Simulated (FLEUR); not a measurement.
# BP under changes of volume

One of the cells (11.643 Å³/atom); the others are scaled copies at fixed shape and fractional positions:

```
P B
1.0
     3.18832    0.00000    0.00000
    -1.59416    2.76116    0.00000
     0.00000    0.00000    5.29007
P B
2 2
Cartesian
  0.0000 1.8408 1.9816
  1.5942 0.9204 4.6267
  0.0000 1.8408 0.0022
  1.5942 0.9204 2.6472
```

Measurements of this composition are mostly on another form, of space group No. 216.

```yaml
Program: FLEUR MaX-R8.1 (later development tree)
Functional: PBE
Potentials_or_basis: all-electron
Basis: FLAPW
Kmax: 5.51 1/bohr
k_mesh: 10 × 10 × 5
Occupations: fermi-dirac, width 0.05 eV
Spin: no spin polarisation
```

```csv
volume (Å³/atom),energy over the lowest point (meV/atom),gap on the mesh (eV)
10.944,31.52,0.91
11.177,15.26,1.00
11.410,?,?
11.643,0.01,1.17
11.876,0.00,1.22
12.108,4.45,1.25
12.341,12.95,1.28
```

Problem. What does the run at 11.410 Å³/atom give?

Solution. Energy over the lowest point 4.93 meV/atom; gap on the mesh 1.09 eV.

Worked out: A Birch-Murnaghan fit of order 3 (a polynomial in V^(-2/3)) to the other rows has its minimum at 11.76 Å³/atom with B0 = V·E''(V) = 163 GPa and B' = 3.8 at fixed shape and positions, which overstates the stiffness. It gives 4.93 meV/atom at 11.410 Å³/atom, against the run's 4.93. A parabola through the other rows of the gap, of slope 3.79 eV per unit of ln V there, gives 1.10 eV, against the run's 1.09.

Energies are extrapolated to zero smearing.

Caveats: an odd mesh through Γ misses points on the zone boundary, where band edges often lie.

Timing: 7 timed runs behind this (PBE equation of state; inputs of 4 atoms) needed 13 to 17 min of wall time each (median 14 min), on one thread of Arm Neoverse N1. Launch command: `inpgen -f crystal.txt -profile fastHighL; fleur_MPI`. The hosts were shared with other jobs, which can slow a run.
